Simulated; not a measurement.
## CaGaSnH: stiffness from a series of strains

```
CELL_PARAMETERS angstrom
4.38520 0.00000 0.00000
-2.19260 3.79769 0.00000
0.00000 0.00000 4.96790
ATOMIC_POSITIONS crystal
Ca 0.33333 0.66667 0.00000
Ga 0.00000 0.00000 0.61640
Sn 0.66667 0.33333 0.44650
H 0.00000 0.00000 0.96400
```

Atoms are numbered in the order listed.

The geometry is COD entry 4124019, unchecked; take it as a test cell.

Spin–orbit coupling is left out, though it moves levels of the heavy atoms by tenths of an eV or more.

Level of theory: DFT, LDA, all-electron LAPW, scalar-relativistic.

The runs use a Γ-centred 8×8×6 k mesh, Fermi–Dirac smearing of 0.02 eV, basis error target 0.5 meV/atom, no spin polarisation.

The strain is applied along the Cartesian axes of the cell as listed (the other components stay zero). Fractional coordinates are held (clamped ions).

σ is the change of stress from the unstrained cell, whose pressure is -4.18 GPa (positive in compression); in σ tension is positive, so slopes are stress–strain coefficients at that pressure.

Only quantities that a quadratic follows smoothly over the whole series are listed; rougher ones are left out.

```tsv
εzz	σzz (GPa)	σxx (GPa)
-0.0200	-1.51	-0.23
0.0000	0.00	0.00
0.0100	0.68	0.10
0.0200	1.32	0.19
```

Fit the series and read off the stiffness at zero strain.

Least-squares fits y = p0 + p1 x + p2 x² to the rows give σzz (GPa): p1 = 70.7, p2 = -230; σxx (GPa): p1 = 10.5, p2 = -50. So C33 = 71 GPa and C13 = 10 GPa, for these axes.

One run, at εzz = -0.0100, is withheld. Predict its row.

The fits give -0.73, -0.11; the run gave -0.73, -0.11.

Time and hardware: 5 timed runs behind this (inputs of 4 atoms) needed 1.9 to 2.9 min of wall time each (median 2.1 min), on one thread of Intel Xeon Platinum 8124M (Skylake/Cascade Lake) or Intel Xeon Platinum 8259CL (Skylake/Cascade Lake). Launch command: `dft run input.yaml --threads 1 --pin off --max-ram 4096MiB --backend cpu --events-out ev --progress --plain --runs-dir out`. The hosts were shared, so the times are rough. The program was a development build.
